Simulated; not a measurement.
A crystal relaxed with r2SCAN+rVV10 has space group Pm (No. 6) and a = 5.934 Å, b = 5.873 Å, c = 5.988 Å, β = 92.0°.

```csv
atom,site,x,y,z
H,2c,0.2195,0.1420,0.9714
H,1a,0.0956,0.0000,0.7635
H,2c,0.8148,0.1524,0.0105
H,1a,0.9518,0.0000,0.2344
Xx,1b,0.4809,0.5000,0.5084
C,1a,0.9098,0.0000,0.0563
Br,1b,0.4361,0.5000,0.0125
Br,1a,0.4416,0.0000,0.4666
Br,1b,0.9701,0.5000,0.5663
N,1a,0.1237,0.0000,0.9331
```

With r2SCAN the valence top lies at E and the conduction bottom at k = (0.424, 0.435, -0.474), 2.28 eV higher; the smallest vertical gap, at E, is 2.36 eV. HSE06 gives an indirect gap of 2.54 eV, from E to k = (0.424, 0.435, -0.474); the least direct gap is 2.62 eV at E. Meshes: r2SCAN 4×4×4, HSE06 4×4×4. r2SCAN's ε∞ is 4.2 along x and y, 4.0 along z.

Question: Which element is Xx?
A. Si
B. Ge
C. Pb
D. Sn

Answer: C. Xx is Pb: H6PbCNBr3 (Pm) from a database structure. H has 1 N at 1.03 Å and 1 Br at 2.47 Å; H has 1 N at 1.02 Å and 1 Br at 2.76 Å; H has 1 C at 1.09 Å; Pb has 6 Br at 2.91–3.06 Å; C has 3 H at 1.09 Å and 1 N at 1.49 Å; Br has 2 H at 2.47 Å and 2 Pb at 2.97–3.04 Å; Br has 1 H at 2.76 Å and 2 Pb at 2.96 Å (further sites aren't listed).

No spin polarisation and no zero-point or thermal motion.

Spin-orbit coupling is left out; in compounds of Pb, Bi, Tl or Hg it can lower a gap by up to about 1 eV, split its edges or invert the bands.

Where an edge lies off the special points, it is a point of the mesh or the k point where a search put PBE's edge or least direct gap, reused for the other functionals, whose own edges may lie a little apart.

Coordinates of k points refer to the reciprocal vectors of the primitive cell of the runs.

The meshes of the hybrids are coarse, so their gaps aren't converged to the digits shown.

For a response run the program warns that the ground state's bands aren't all converged, so ε∞ carries an extra error.

Time and hardware: 7 timed runs behind this (inputs of 12 atoms) needed 21 s to 3.9 min of wall time each (median 96 s), on one NVIDIA H100 GPU, with 2 threads of AMD EPYC 7R13 (Zen 3). Of these: PBE band structure, 21 s; r2SCAN single point, 39 s; r2SCAN+rVV10 relaxation, 70 s; HSE06 single point, 2.1 min. Each time covers all that its run computed. The hosts were shared, so the times are rough. The program was a development build.
